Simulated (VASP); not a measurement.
# Ti3InC: relaxation of cell and atoms with PBE+dDsC+U

The system is Ti3InC.

```
CELL_PARAMETERS angstrom
4.23556 0.00000 0.00000
0.00000 4.23556 0.00000
0.00000 0.00000 4.23556
ATOMIC_POSITIONS crystal
In 0.00000 0.00000 0.00000
Ti 0.00000 0.50000 0.50000
Ti 0.50000 0.00000 0.50000
Ti 0.50000 0.50000 0.00000
C 0.50000 0.50000 0.50000
```

The cell comes from a database or a generator and needn't be the stable form of this composition.

| Item | Value |
| --- | --- |
| Program | VASP 6.6.1 |
| Task | relaxation of cell and atoms |
| Functional | PBE |
| Dispersion | dDsC |
| Potentials or basis | VASP PAW PBE potentials, release 64 (In_d, Ti_sv, C) |
| Cutoff | 800 eV |
| k mesh | 6 × 6 × 6 |
| Occupations | gaussian, width 0.05 eV |
| Spin | no spin polarisation |
| Hubbard terms | Ti d U = 3 eV, J = 1.0 eV |
| LDAUTYPE | 2 |
| Hund's J | 1 |
| Further INCAR settings | ALGO = Normal; EDIFF = 1e-06; IBRION = 2; EDIFFG = -0.005; NSW = 40; ISIF = 3 |

The relaxed volume is 15.35 Å³/atom, the relaxed cell is a = 4.249 Å, b = 4.249 Å, c = 4.249 Å, α = 90.00°, β = 90.00°, γ = 90.00° and the space group after relaxing (to 0.05 Å) is Pm-3m (No. 221). The energy gained by relaxing is 2.0 meV/atom, the ionic steps are 4 and the pressure after relaxing is 0.0 GPa. The band gap on the k mesh is none (metal or under the smearing width). The hirshfeld charges are In -0.22; Ti +0.31, +0.32; C -0.73 e and the dispersion energy per atom is -0.230 eV.

The path:
| step | energy change (eV) | largest force (eV/Å) | pressure (GPa) | volume (Å³) |
| --- | --- | --- | --- | --- |
| 1 | 0.0000 | 0.0000 | 1.50 | 75.99 |
| 2 | -0.0135 | 0.0000 | -1.60 | 77.56 |
| 3 | -0.0135 | 0.0000 | -1.16 | 77.31 |
| 4 | -0.0102 | 0.0000 | 0.00 | 76.73 |

Final structure:
```xyz
5
Lattice="4.2493 0.0000 0.0000 0.0000 4.2493 0.0000 0.0000 0.0000 4.2493" Properties=species:S:1:pos:R:3 pbc="T T T"
In    0.0000    0.0000    0.0000
Ti    0.0000    2.1246    2.1246
Ti    2.1246    0.0000    2.1246
Ti    2.1246    2.1246    0.0000
C     2.1246    2.1246    2.1246
```

Levels at points of the mesh, in eV from the Fermi level:
```tsv
k point	band 25	band 26	band 27	band 28	band 29	band 30
(0.00, 0.00, 0.00)	-1.32	-1.32	-1.32	1.45	1.45	1.45
(0.50, 0.00, 0.00)	-1.63	-1.04	-0.35	0.49	0.95	1.34
(0.50, 0.50, 0.00)	-1.62	0.15	0.15	0.32	0.32	1.08
(0.50, 0.50, 0.50)	-1.94	0.26	0.26	0.26	0.37	0.37
```

Eigenvalues of the final occupation matrices:
```tsv
site	spin	trace	eigenvalues
site 2 d	1	0.94	0.15 0.16 0.21 0.21 0.21
site 2 d	2	0.94	0.15 0.16 0.21 0.21 0.21
site 3 d	1	0.94	0.15 0.16 0.21 0.21 0.21
site 3 d	2	0.94	0.15 0.16 0.21 0.21 0.21
site 4 d	1	0.94	0.15 0.16 0.21 0.21 0.21
site 4 d	2	0.94	0.15 0.16 0.21 0.21 0.21
```

Wall time 2.8 min on 1 thread of AMD EPYC 9R45 96-Core Processor (Zen 5), with other jobs on the host, peak memory 0.28 GiB.

Caveat: U without spin polarisation on a metal has little footing; pairwise dispersion overbinds metals, which lowers pressure and volume; the U is typed as a test and isn't derived for this compound.
